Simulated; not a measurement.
In₂O₃ (R-3c), random displacements

The calculation used an electronic-structure code, DFT LDA, scalar-relativistic, plane waves, PAW. Cutoff 420 eV, Γ-centred 6×6×6 k-points, Gaussian smearing of 0.05 eV. No spin polarisation. Energies are free energies at this smearing, counted from the undisturbed cell; pressure is positive in compression.

The undisturbed cell (relaxed at this level; this form isn't the usual structure):

```
In O
1.0
     2.73089    1.57668    4.79072
    -2.73089    1.57668    4.79072
     0.00000   -3.15336    4.79072
In O
4 6
Direct
  0.35768 0.35768 0.35768
  0.14232 0.14232 0.14232
  0.64232 0.64232 0.64232
  0.85768 0.85768 0.85768
  0.54553 0.95447 0.25000
  0.25000 0.54553 0.95447
  0.95447 0.25000 0.54553
  0.45447 0.04553 0.75000
  0.75000 0.45447 0.04553
  0.04553 0.75000 0.45447
```

The atoms are displaced (Å, in the unstrained cell):

```tsv
atom	ux	uy	uz
In1	0.019	0.066	-0.069
In2	0.048	-0.102	0.010
In3	0.082	-0.045	-0.001
In4	0.121	-0.044	-0.104
O5	-0.095	0.133	-0.013
O6	-0.060	-0.084	0.149
O7	-0.011	0.024	-0.041
O8	-0.040	-0.114	0.152
O9	-0.150	0.192	0.022
O10	0.085	-0.027	-0.104
```

Strain (Voigt, engineering shear): (0.0486, -0.0186, -0.0303, -0.0527, 0.0282, -0.0377).

Question: What are the energy change, the stress and the forces?

Answer: ΔE = 245.7 meV/atom; stress (xx, yy, zz, yz, xz, xy; compression positive) (-2.86, 12.45, 19.15, 5.90, -4.04, 1.65) GPa; gap on the mesh 0.89 eV.
```
atom Fx (eV/Å) Fy Fz
 In1       0.84  -1.59   1.78
 In2      -0.96   0.76  -0.45
 In3      -1.63   1.02  -1.75
 In4      -2.36   3.10   5.30
  O5       1.42  -1.29   0.96
  O6      -0.55   1.12  -1.44
  O7       0.46  -0.96  -0.58
  O8       0.04   2.38  -1.78
  O9       3.20  -4.97  -2.87
 O10      -0.45   0.43   0.83
```

Cost: 1 run of about 1.2 core-minutes, on Arm Neoverse V2 (shared hosts).